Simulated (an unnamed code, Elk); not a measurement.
**AgI: levels along high-symmetry lines**

```
Ag I
1.0
     4.58000    0.00000    0.00000
    -2.29000    3.96640    0.00000
     0.00000    0.00000    7.51000
Ag I
2 2
Direct
  0.33333 0.66667 0.00000
  0.66667 0.33333 0.50000
  0.33333 0.66667 0.37500
  0.66667 0.33333 0.87500
```

Atom numbers follow the list: Ag1, Ag2, I3, I4.

The conventional cell has a = 4.580 Å, b = 4.580 Å, c = 7.510 Å, α = 90.00°, β = 90.00°, γ = 120.00°. Ag (atom 1) is surrounded by 4 I at 2.81 to 2.82 Å. Around I (atom 3) lie 4 Ag at 2.81 to 2.82 Å.

The cell is COD entry 1011050, as deposited and not checked against the literature; nothing was relaxed. It is an old determination, and later ones may differ.

Spin–orbit coupling is left out, though it moves levels of the heavy atoms by tenths of an eV or more.

These are results of DFT, PBE, all-electron APW+lo, Dirac cores, scalar-relativistic bands (Elk 11.2.3 with local patches), not measurements.

Settings: a Γ-centred 6×6×3 k mesh, Fermi–Dirac smearing of 0.0136 eV, R·Kmax = 8 on the mean sphere radius, lmax = 10, no spin polarisation; the unnamed code's LAPW agrees with Elk's plain run of this crystal within 0.15 eV in the gap (where the two part, Elk's levels and gaps are left out).

Points in fractions of the reciprocal vectors of this cell: Γ (0, 0, 0), M (0.5, 0, 0), K (0.333, 0.333, 0), A (0, 0, 0.5), L (0.5, 0, 0.5), H (0.333, 0.333, 0.5). The path joins them by straight lines in the order Γ–M–K–Γ–A–L–H–A–L; legs that retrace an earlier one aren't tabulated. Energies are in eV from the top of the valence band.

Problem. Metal or insulator at this level of theory?

Solution. An insulator or semiconductor: gap 1.35 eV, direct at Γ.

Problem. Tabulate bands 32 to 39, counted from the lowest band of the run, along the path.

Solution. 
```csv
k (1/Å),point,band 32,band 33,band 34,band 35,band 36,band 37,band 38,band 39
0.00,Γ,-0.72,-0.72,-0.08,0.00,0.00,1.35,2.62,5.75
0.16,,-1.00,-0.83,-0.39,-0.14,-0.07,1.77,2.94,5.44
0.32,,-1.60,-1.10,-1.04,-0.33,-0.25,2.46,3.48,5.07
0.48,,-2.16,-1.64,-1.43,-0.62,-0.47,3.00,3.66,5.00
0.63,,-2.45,-2.11,-1.69,-0.91,-0.66,3.26,3.61,4.89
0.79,M,-2.65,-2.23,-1.80,-1.06,-0.73,3.32,3.58,4.80
0.91,,-2.63,-2.24,-1.84,-1.10,-0.82,3.47,3.77,4.77
1.02,,-2.58,-2.35,-1.86,-1.23,-1.01,3.83,4.21,4.65
1.14,,-2.57,-2.50,-1.74,-1.39,-1.22,4.21,4.50,4.53
1.25,K,-2.63,-2.57,-1.55,-1.55,-1.34,4.39,4.50,4.50
1.40,,-2.48,-2.41,-1.88,-1.22,-1.20,4.16,4.45,4.63
1.55,,-2.11,-2.11,-2.03,-0.91,-0.88,3.69,4.38,4.87
1.71,,-1.97,-1.69,-1.46,-0.57,-0.56,3.11,4.05,5.07
1.86,,-1.50,-1.19,-0.93,-0.31,-0.27,2.43,3.52,5.11
2.01,,-0.98,-0.83,-0.36,-0.14,-0.07,1.75,2.92,5.47
2.16,Γ,-0.72,-0.72,-0.08,0.00,0.00,1.35,2.62,5.75
2.30,,-0.67,-0.67,-0.43,-0.05,-0.05,1.72,2.65,5.68
2.44,,-1.06,-0.55,-0.55,-0.19,-0.19,2.30,2.70,5.44
2.58,A,-1.71,-0.37,-0.37,-0.37,-0.37,2.65,2.65,5.63
2.71,,-1.72,-0.55,-0.55,-0.43,-0.43,2.86,2.86,5.37
2.85,,-1.78,-0.92,-0.92,-0.60,-0.60,3.29,3.29,5.04
2.98,,-2.00,-1.18,-1.18,-0.82,-0.82,3.50,3.50,4.94
3.11,,-2.34,-1.26,-1.26,-1.04,-1.04,3.42,3.42,4.94
3.24,,-2.66,-1.26,-1.26,-1.20,-1.20,3.29,3.29,4.89
3.37,L,-2.84,-1.26,-1.26,-1.26,-1.26,3.24,3.24,4.86
3.49,,-2.83,-1.42,-1.42,-1.20,-1.20,3.37,3.37,4.94
3.60,,-2.81,-1.66,-1.66,-1.17,-1.17,3.65,3.65,5.20
3.72,,-2.79,-1.87,-1.87,-1.16,-1.16,3.85,3.85,5.55
3.83,H,-2.78,-1.95,-1.95,-1.16,-1.16,3.91,3.91,5.70
3.98,,-2.72,-1.83,-1.83,-1.16,-1.16,3.87,3.87,5.52
4.14,,-2.46,-1.53,-1.53,-1.17,-1.17,3.83,3.83,5.23
4.29,,-2.11,-1.24,-1.24,-1.03,-1.03,3.76,3.76,4.96
4.44,,-1.82,-1.00,-1.00,-0.70,-0.70,3.45,3.45,4.96
4.59,,-1.73,-0.60,-0.60,-0.46,-0.46,2.93,2.93,5.31
4.75,A,-1.71,-0.37,-0.37,-0.37,-0.37,2.65,2.65,5.63
```

Problem. What is the character of the state at the top of the valence band on the path?

Solution. I p 43 %, Ag d 35 % inside the spheres, with 21 % between them (or in higher l).

Problem. What is the character of the state at the bottom of the conduction band on the path?

Solution. Ag s 25 %, I s 17 % inside the spheres, with 58 % between them (or in higher l).

Wall time with 4 atoms in the input: unnamed code, 4.2 min on one thread of Arm Neoverse V1. Time covers all that its run computed. Some hosts were shared, so the times are rough. The unnamed code was a development build.
